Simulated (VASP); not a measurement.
# CuNi (R-3m) in VASP: equation of state

How stiff is CuNi in PBE, and what volume does it want? The cell is scaled to several volumes.

Program: VASP 6.6.1. These are calculated values, not measurements. Logs are shortened: lines on timing, memory, paths and dates and some standing lists are left out, and cuts for length are marked.

**1. The structure**

It takes space group R-3m (No. 166, trigonal). The conventional cell has a = 2.478 Å, b = 2.478 Å, c = 12.215 Å, α = 90.00°, β = 90.00°, γ = 120.00°. Cu (site symmetry -3m) has 6 Cu at 2.48 Å and 6 Ni at 2.49 Å as nearest neighbours. Ni (site symmetry -3m) is surrounded by 6 Ni at 2.48 Å and 6 Cu at 2.49 Å.

The cell comes from a database or a generator and needn't be the stable form of this composition.

**2. Equation of state, PBE, collinear spin, ferromagnetic start, 10.18 Å³/atom (volume scaled by 0.94)**

INCAR reads:

```
SYSTEM = CuNi
PREC = Accurate
ENCUT = 520
EDIFF = 1E-7
ISMEAR = -1
SIGMA = 0.05
LREAL = .FALSE.
LASPH = .TRUE.
NELM = 150
ALGO = Normal
ISIF = 2
LWAVE = .FALSE.
LCHARG = .FALSE.
ISPIN = 2
MAGMOM = 0.6 1
LORBIT = 11
LMAXMIX = 4
GGA = PE
NBANDS = 22
```

KPOINTS reads:

```
regular mesh
0
G
  12 12 12
  0 0 0
```

POSCAR reads:

```
CuNi
1.0
    1.2136931832      0.7007260860      3.9884011653
   -1.2136931832      0.7007260860      3.9884011653
    0.0000000000     -1.4014521720      3.9884011653
Cu Ni
1 1
Direct
    0.0000000000      0.0000000000      0.0000000000
    0.5000000000      0.5000000000      0.5000000000
```

Potentials or basis: VASP PAW PBE potentials, release 64 (Cu, Ni).

Command:

```sh
$ cat potpaw_PBE.64/Cu/POTCAR potpaw_PBE.64/Ni/POTCAR > POTCAR
$ mpirun -np 1 vasp_std > vasp.out
```

OUTCAR:

```text
SYSTEM = CuNi
   PREC = Accurate
   ENCUT = 520
   EDIFF = 1E-7
   ISMEAR = -1
   LREAL = .FALSE.
   LASPH = .TRUE.
   NELM = 150
   ISIF = 2
   ISPIN = 2
   LORBIT = 11
   GGA = PE

 Found    189 irreducible k-points:

 Following reciprocal coordinates:
            Coordinates               Weight
  0.000000  0.000000  0.000000      1.000000
  0.083333 -0.000000  0.000000      6.000000
  0.166667 -0.000000  0.000000      6.000000
  0.250000 -0.000000 -0.000000      6.000000
  0.333333  0.000000 -0.000000      6.000000
  0.416667 -0.000000  0.000000      6.000000
   k-points           NKPTS =    189   k-points in BZ     NKDIM =    189   number of bands    NBANDS=     22
   number of dos      NEDOS =    301   number of ions     NIONS =      2
   total plane-waves  NPLWV =  32768
   dimension x,y,z NGX =    32 NGY =   32 NGZ =   32
   dimension x,y,z NGXF=    64 NGYF=   64 NGZF=   64
   ions per type =               1   1
   NGX,Y,Z   is equivalent  to a cutoff of  12.58, 12.58, 12.58 a.u.
   NGXF,Y,Z  is equivalent  to a cutoff of  25.17, 25.17, 25.17 a.u.
 SYSTEM =  CuNi
   PREC   = accura    normal or accurate (medium, high low for compatibility)
   ISTART =      0    job   : 0-new  1-cont  2-samecut
   ICHARG =      2    charge: 1-file 2-atom 10-const
   ISPIN  =      2    spin polarized calculation?
   LNONCOLLINEAR =      F non collinear calculations
   LSORBIT =      F    spin-orbit coupling
   LASPH  =      T    aspherical Exc in radial PAW
   ENCUT  =  520.0 eV  38.22 Ry    6.18 a.u.   7.86  7.86  7.86*2*pi/ulx,y,z
   NELM   =    150;   NELMIN=  2; NELMDL= -5     # of ELM steps
   EDIFF  = 0.1E-06   stopping-criterion for ELM
   LREAL  =      F    real-space projection
   EDIFFG = 0.1E-05   stopping-criterion for IOM
   NSW    =      0    number of steps for IOM
   IBRION =     -1    ionic relax: 0-MD 1-quasi-New 2-CG
   NFREE  =      0    steps in history (QN), initial steepest desc. (CG)
   ISIF   =      2    stress and relaxation
   ISYM   =      2    0-nonsym 1-usesym 2-fastsym
   POTIM  = 0.5000    time-step for ionic-motion
   TEBEG  =    0.0;   TEEND  =   0.0 temperature during run
   PSTRESS=    0.0 pullay stress
   NELECT =      21.0000    total number of electrons
   NUPDOWN=      -1.0000    fix difference up-down
   EMIN   =  10.00;   EMAX   =-10.00  energy-range for DOS
   EFERMI =   0.00;   METHOD = LEGACY
   ISMEAR =    -1;   SIGMA  =   0.05  broadening in eV -4-tet -1-fermi 0-gaus
   EFERMI_NEDOS =   21; number of points for ismear=-14 and -15
   IALGO  =     38    algorithm
   IMIX   =      4    mixing-type and parameters
     AMIX     =   0.40;   BMIX     =  1.00
     AMIX_MAG =   1.60;   BMIX_MAG =  1.00
  volume/ion in A,a.u.               =      10.18        68.67
  Fermi-wavevector in a.u.,A,eV,Ry     =   1.654292  3.126159 37.234819  2.736682
  Thomas-Fermi vector in A             =   2.742584
   LORBIT       =     11    0 simple, 1 ext, 2 COOP (PROOUT), +10 PAW based schemes
   GGA     = PE    functional components
   LHFCALC =     F    Hartree Fock is set to
   AEXX    =    0.0000 exact exchange contribution
   IVDW    =     0    specifies the selected vdW correction
   LEPSILON=     F    determine dielectric tensor
   LRPA    =     F    only Hartree local field effects (RPA)
 spin polarized calculation
  energy-cutoff  :      520.00
  volume of cell :       20.35
 maximum number of plane-waves:       566
   NGX = 15   NGY = 15   NGZ = 15

 number of electron      21.0000003 magnetization      -0.0025297

 number of electron      21.0000003 magnetization       0.0001369

 Free energy of the ion-electron system (eV)
  ---------------------------------------------------
  ext. energy  EPLUGINS =         0.00000000
  ---------------------------------------------------
  free energy    TOTEN  =        -9.02592627 eV

  energy without entropy =       -9.01538153  energy(sigma->0) =       -9.02065390

 E-fermi :   9.7408     XC(G=0): -13.6261

 val. band max:        9.7081077987   @ k =  -0.2500  -0.2500   0.1667
 cond. band min:       9.7452054433   @ k =   0.5000   0.3333   0.3333
 fundamental gap:      0.0370976446
 Fermi energy:         9.7407730942

 spin component 1

 k-point     1 :       0.0000    0.0000    0.0000
  band No.  band energies     occupation
      1      -0.0735      1.00000
      2       4.4473      1.00000
      3       6.5998      1.00000
      4       6.5998      1.00000
      5       7.2217      1.00000
      6       7.2221      1.00000
[... 14 lines left out ...]
     21      38.2839      0.00000
     22      38.2839      0.00000
[... 102 lines left out ...]
  band No.  band energies     occupation
      1       4.5541      1.00000
      2       5.4725      1.00000
      3       5.6167      1.00000
      4       6.4196      1.00000
      5       6.6906      1.00000
      6       7.3213      1.00000
[... 14 lines left out ...]
     21      41.3257      0.00000
     22      44.8250      0.00000

 [... further k-points ...]

 spin component 2

 k-point     1 :       0.0000    0.0000    0.0000
  band No.  band energies     occupation
      1      -0.0736      1.00000
      2       4.4473      1.00000
      3       6.5998      1.00000
      4       6.5998      1.00000
      5       7.2218      1.00000
      6       7.2221      1.00000
[... 14 lines left out ...]
     21      38.2839      0.00000
     22      38.2839      0.00000
[... 102 lines left out ...]
  band No.  band energies     occupation
      1       4.5541      1.00000
      2       5.4725      1.00000
      3       5.6168      1.00000
      4       6.4197      1.00000
      5       6.6906      1.00000
      6       7.3213      1.00000
[... 14 lines left out ...]
     21      41.3257      0.00000
     22      44.8250      0.00000

 [... further k-points ...]
[... 5 lines left out ...]
  --------------------------------------------------------------------------------------
  -------------------------------------------------------------------------------------
  Total        2.9944176      2.9944176      3.0663711      0.0000000      0.0000000      0.0000000
  in kB      235.7304430    235.7304430    241.3948562      0.0000000      0.0000000      0.0000000
  external PRESSURE =     237.6185808 kB  Pullay stress =       0.0000000 kB

 VOLUME and BASIS-vectors are now :
 -----------------------------------------------------------------------------
  energy-cutoff  :      520.00
  volume of cell :       20.35
      direct lattice vectors                 reciprocal lattice vectors
     1.213693183  0.700726086  3.988401165     0.411965731  0.237848526  0.083575678
    -1.213693183  0.700726086  3.988401165    -0.411965731  0.237848526  0.083575678
     0.000000000 -1.401452172  3.988401165     0.000000000 -0.475697052  0.083575678

 POSITION                                       TOTAL-FORCE (eV/Angst)
 -----------------------------------------------------------------------------------
      0.00000      0.00000      0.00000         0.000000      0.000000      0.000000
      0.00000      0.00000      5.98260         0.000000     -0.000000     -0.000000
 -----------------------------------------------------------------------------------
    total drift:                               -0.000000     -0.000000     -0.000000

  FREE ENERGIE OF THE ION-ELECTRON SYSTEM (eV)
  ---------------------------------------------------
  free  energy   TOTEN  =        -9.0259262705 eV

  energy  without entropy=       -9.0153815274  energy(sigma->0) =       -9.02065390

 total charge

# of ion       s       p       d       tot
------------------------------------------
    1        0.497   0.500   9.191  10.187
    2        0.521   0.538   8.405   9.463
--------------------------------------------------
tot          1.017   1.037  17.596  19.650

 magnetization (x)

# of ion       s       p       d       tot
------------------------------------------
    1       -0.000  -0.000  -0.000  -0.000
    2       -0.000  -0.000   0.000   0.000
--------------------------------------------------
tot         -0.000  -0.000   0.000   0.000
```

stdout:

```text
POSCAR found type information on POSCAR CuNi
 POSCAR found :  2 types and       2 ions
 scaLAPACK will be used
 LDA part: xc-table for (Slater+PW92), standard interpolation
 POSCAR, INCAR and KPOINTS ok, starting setup
 FFT: planning ... GRIDC
 FFT: planning ... GRID_SOFT
 FFT: planning ... GRID
 WAVECAR not read
 entering main loop
```

It took 5.4 min on 1 thread of Intel Xeon Platinum 8488C (Sapphire Rapids), shared host; peak memory 0.3 GiB.

What came out:

```
Free energy                                           : -9.0259 eV
Pressure                                              : 23.8 GPa
Band gap on the k mesh                                : none (metal or under the smearing width)
Net moment                                            : 0.00 μB per cell
Valence electrons inside the program's atomic spheres : Cu 10.19; Ni 9.46
```

**3. Equation of state, PBE, collinear spin, ferromagnetic start, 10.39 Å³/atom (volume scaled by 0.96)**

INCAR reads:

```
SYSTEM = CuNi
ALGO     = Normal         ! electronic algorithm
EDIFF    = 1E-7           ! SCF threshold, eV
ENCUT    = 520            ! plane-wave cutoff, eV
GGA      = PE             ! functional
ISIF     = 2              ! what is computed and relaxed
ISMEAR   = -1             ! smearing method
ISPIN    = 2              ! spin polarisation
LASPH    = .True.         ! aspherical terms in the spheres
LCHARG   = .False.        ! write CHGCAR
LMAXMIX  = 4              ! l up to which the mixer works
LORBIT   = 11             ! projections on sites
LREAL    = .False.        ! projectors in reciprocal space
LWAVE    = .False.        ! write WAVECAR
MAGMOM   = 0.6 1          ! initial moments
NBANDS   = 22             ! bands
NELM     = 150            ! most SCF steps
PREC     = Accurate       ! precision mode
SIGMA    = 0.05           ! smearing width, eV
```

KPOINTS reads:

```
k-points
0
Gamma
  12 12 12
  0 0 0
```

POSCAR reads:

```
CuNi
1.0
    1.2222405999      0.7056609393      4.0164894228
   -1.2222405999      0.7056609393      4.0164894228
    0.0000000000     -1.4113218787      4.0164894228
Cu Ni
1 1
Direct
    0.0000000000      0.0000000000      0.0000000000
    0.5000000000      0.5000000000      0.5000000000
```

Potentials or basis: VASP PAW PBE potentials, release 64 (Cu, Ni).

Command:

```sh
$ cat potpaw_PBE.64/Cu/POTCAR potpaw_PBE.64/Ni/POTCAR > POTCAR
$ mpirun -np 1 vasp_std > vasp.out
```

Run time: 4.8 min. Hardware: 1 thread of Intel Xeon Platinum 8488C (Sapphire Rapids), shared host; peak memory 0.3 GiB.

Results (log left out):

```
Free energy                                           : -9.0826 eV
Pressure                                              : 18.2 GPa
Band gap on the k mesh                                : none (metal or under the smearing width)
Net moment                                            : 0.00 μB per cell
Valence electrons inside the program's atomic spheres : Cu 10.15; Ni 9.42
```

**4. Equation of state, PBE, collinear spin, ferromagnetic start, 10.61 Å³/atom (volume scaled by 0.98)**

INCAR reads:

```
PREC     = Accurate       # precision mode
ENCUT    = 520            # plane-wave cutoff, eV
EDIFF    = 1E-7           # SCF threshold, eV
ISMEAR   = -1             # smearing method
SIGMA    = 0.05           # smearing width, eV
LREAL    = F              # projectors in reciprocal space
LASPH    = T              # aspherical terms in the spheres
NELM     = 100            # most SCF steps
ALGO     = Normal         # electronic algorithm
ISIF     = 2              # what is computed and relaxed
LWAVE    = F              # write WAVECAR
LCHARG   = F              # write CHGCAR
ISPIN    = 2              # spin polarisation
MAGMOM   = 0.6 1          # initial moments
LORBIT   = 11             # projections on sites
LMAXMIX  = 4              # l up to which the mixer works
GGA      = PE             # functional
NBANDS   = 22             # bands
```

KPOINTS reads:

```
Automatic mesh
0
Gamma
  12 12 12
```

POSCAR reads:

```
CuNi
1.0
    1.2306701118      0.7105277203      4.0441902252
   -1.2306701118      0.7105277203      4.0441902252
    0.0000000000     -1.4210554406      4.0441902252
Cu Ni
1 1
Direct
    0.0000000000      0.0000000000      0.0000000000
    0.5000000000      0.5000000000      0.5000000000
```

Command:

```sh
$ cat potpaw_PBE.64/Cu/POTCAR potpaw_PBE.64/Ni/POTCAR > POTCAR
$ mpirun -np 1 vasp_std > vasp.out
```

It took 6.2 min on 1 thread of Intel Xeon Platinum 8488C (Sapphire Rapids), shared host; peak memory 0.31 GiB.

It converged, with:

* Free energy: -9.1250 eV
* Pressure: 13.2 GPa
* Band gap on the k mesh: none (metal or under the smearing width)
* Net moment: 0.00 μB per cell
* Valence electrons inside the program's atomic spheres: Cu 10.12; Ni 9.38

**5. Equation of state, PBE, collinear spin, ferromagnetic start, 11.04 Å³/atom (volume scaled by 1.02)**

INCAR reads:

```
ALGO = Normal
EDIFF = 1E-7
ENCUT = 520
GGA = PE
ISIF = 2
ISMEAR = -1
ISPIN = 2
LASPH = True
LCHARG = False
LMAXMIX = 4
LORBIT = 11
LREAL = False
LWAVE = False
MAGMOM = 0.6 1
NBANDS = 22
NELM = 100
PREC = Accurate
SIGMA = 0.05
```

KPOINTS reads:

```
k-points
0
Gamma
  12 12 12
```

POSCAR reads:

```
CuNi
1.0
    1.2471911451      0.7200661433      4.0984811361
   -1.2471911451      0.7200661433      4.0984811361
    0.0000000000     -1.4401322866      4.0984811361
Cu Ni
1 1
Direct
    0.0000000000      0.0000000000      0.0000000000
    0.5000000000      0.5000000000      0.5000000000
```

Command:

```sh
$ cat potpaw_PBE.64/Cu/POTCAR potpaw_PBE.64/Ni/POTCAR > POTCAR
$ mpirun -np 1 vasp_std > vasp.out
```

It took 6.3 min on 1 thread of Intel Xeon Platinum 8488C (Sapphire Rapids), shared host; peak memory 0.31 GiB.

Results (log left out):

* Free energy: -9.1727 eV
* Pressure: 4.7 GPa
* Band gap on the k mesh: none (metal or under the smearing width)
* Net moment: 0.00 μB per cell
* Valence electrons inside the program's atomic spheres: Cu 10.07; Ni 9.31

**6. Equation of state, PBE, collinear spin, ferromagnetic start, 11.26 Å³/atom (volume scaled by 1.04)**

INCAR reads:

```
PREC = Accurate
ENCUT = 520
EDIFF = 1E-7
ISMEAR = -1
SIGMA = 0.05
LREAL = False
LASPH = True
NELM = 100
ALGO = Normal
ISIF = 2
LWAVE = False
LCHARG = False
ISPIN = 2
MAGMOM = 0.6 1
LORBIT = 11
LMAXMIX = 4
GGA = PE
NBANDS = 22
```

KPOINTS reads:

```
Automatic mesh
0
Gamma
  12 12 12
```

POSCAR reads:

```
CuNi
1.0
    1.2552900158      0.7247420285      4.1250953957
   -1.2552900158      0.7247420285      4.1250953957
    0.0000000000     -1.4494840570      4.1250953957
Cu Ni
1 1
Direct
    0.0000000000      0.0000000000      0.0000000000
    0.5000000000      0.5000000000      0.5000000000
```

Potentials or basis: VASP PAW PBE potentials, release 64 (Cu, Ni).

Command:

```sh
$ cat potpaw_PBE.64/Cu/POTCAR potpaw_PBE.64/Ni/POTCAR > POTCAR
$ mpirun -np 1 vasp_std > vasp.out
```

Run time: 10 min. Hardware: 1 thread of Intel Xeon Platinum 8488C (Sapphire Rapids), shared host; peak memory 0.34 GiB.

It converged, with:

```yaml
Free_energy: -9.1806 eV
Pressure: 1.2 GPa
Band_gap_on_the_k_mesh: none (metal or under the smearing width)
Net_moment: 0.00 μB per cell
Valence_electrons_inside_the_program's_atomic_spheres: Cu 10.05; Ni 9.28
```

(Part 1 of 2 ends here.)
